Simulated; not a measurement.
Crystal: FeO2.

```xyz
3
Lattice="1.4959 0.8636 4.9211 -1.4959 0.8636 4.9211 0.0000 -1.7273 4.9211" Properties=species:S:1:pos:R:3 pbc="T T T"
Fe    0.0000    0.0000    7.3817
O     0.0000    0.0000    3.4264
O     0.0000    0.0000   11.3371
```

The cell comes from a database or a generator and needn't be the stable form of this composition.

Base run:

| Property | Result |
| --- | --- |
| Program | unnamed code |
| Functional | PBEsol |
| Potentials or basis | built-in PAW |
| Cutoff | 420 eV (not typed: the program's choice for these potentials) |
| k mesh | 10 × 10 × 10 |
| Occupations | fermi-dirac, width 0.05 eV |
| Spin | collinear spin, ferromagnetic start |
| Starting moments | [3.0, 0.0, 0.0] μB |
| Hubbard terms | Fe d U = 8 eV |

Its results: band gap on the k mesh none (metal or under the smearing width); pressure 0.3 GPa; net moment 4.00 μB per cell; site moments Fe +3.80; O -0.10 μB; largest force 0.028 eV/Å.

**Question.** After a change of settings the same cell gave: band gap on the k mesh none (metal or under the smearing width); pressure -2.7 GPa; net moment 4.00 μB per cell; site moments Fe +3.68; O -0.03 μB; largest force 0.184 eV/Å. Which change was it?
A. hubbard terms from Fe d U = 8 eV to Fe d U = 4 eV
B. hubbard terms from Fe d U = 8 eV to none; hubbard projectors from ortho-atomic (the default) to none
C. hubbard terms from Fe d U = 8 eV to Fe d U = 6 eV

**Answer.** C.

Caveats: the magnetic or orbital state may not be the lowest; a cell with one magnetic atom can't hold antiferromagnetic order, which such compounds often take; the PAW data sets come from PBE, with cores solved anew for the run's functional, which leaves a small shift of forces and pressure.

Time and hardware: 5 timed runs behind this (inputs of 3 atoms) took 16 s to 2.6 min of wall time each (median 20 s), on 2 threads of Arm Neoverse V2. Launch command: `dft run input.yaml --threads 2 --pin off --max-ram 5632MiB --backend cpu --events-out ev --progress --plain --runs-dir out`. The hosts were shared, so the times are rough. The program was a development build.
